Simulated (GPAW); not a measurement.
The system is SnS2 (Berndtite-2T).

```xyz
3
Lattice="3.6390 0.0000 0.0000 -1.8195 3.1515 0.0000 0.0000 0.0000 5.8680" Properties=species:S:1:pos:R:3 pbc="T T T"
Sn    0.0000    0.0000    0.0000
S     1.8195    1.0505    4.4010
S     0.0000    2.1010    1.4670
```

```yaml
Program: GPAW 26.7.0
Task: relaxation of cell and atoms
Functional: PBEsol
Dispersion: D3(BJ)
Potentials_or_basis: PAW data sets generated in the run's folder for this functional
Cutoff: 600 eV
Basis: pw
k_mesh: 6 × 6 × 3
Occupations: fermi-dirac, width 0.05 eV
Spin: no spin polarisation
```

At the start: pressure -1.2 GPa; volume 22.43 Å³/atom.

Problem. How do energy, volume and symmetry change on relaxing?

Solution. Over 10 steps the energy falls by 6.1 meV/atom and the volume is 21.25 Å³/atom (-5.3 %); space group P-3m1 (No. 164, to 0.05 Å).

The path:
| step | energy change (eV) | largest force (eV/Å) | pressure (GPa) | volume (Å³) |
| --- | --- | --- | --- | --- |
| 1 | 0.0000 | 0.0632 | -1.20 | 67.30 |
| 2 | -0.0012 | 0.0764 | -1.05 | 67.13 |
| 3 | -0.0069 | 0.1707 | 0.34 | 65.62 |
| 4 | -0.0078 | 0.1521 | 0.38 | 65.45 |
| 5 | -0.0113 | 0.0076 | 0.11 | 64.76 |
| 6 | -0.0119 | 0.0378 | -0.04 | 64.73 |
| 7 | -0.0140 | 0.1029 | -0.41 | 64.57 |
| 8 | -0.0159 | 0.1231 | -0.56 | 64.27 |
| 9 | -0.0177 | 0.0851 | -0.41 | 63.89 |
| 10 | -0.0182 | 0.0268 | -0.15 | 63.75 |

Final structure:
```xyz
3
Lattice="3.6233 0.0000 0.0000 -1.8116 3.1379 0.0000 0.0000 0.0000 5.6073" Properties=species:S:1:pos:R:3 pbc="T T T"
Sn    0.0000    0.0000    0.0000
S     1.8116    1.0460    4.1350
S     0.0000    2.0919    1.4723
```

Caveat: the real-space grid changes only in steps as the cell moves.

Cost: the PBEsol+D3(BJ) cell relaxation behind this (3 atoms in its input) took 2.2 min on one thread of Arm Neoverse V2. The host was shared with other jobs.
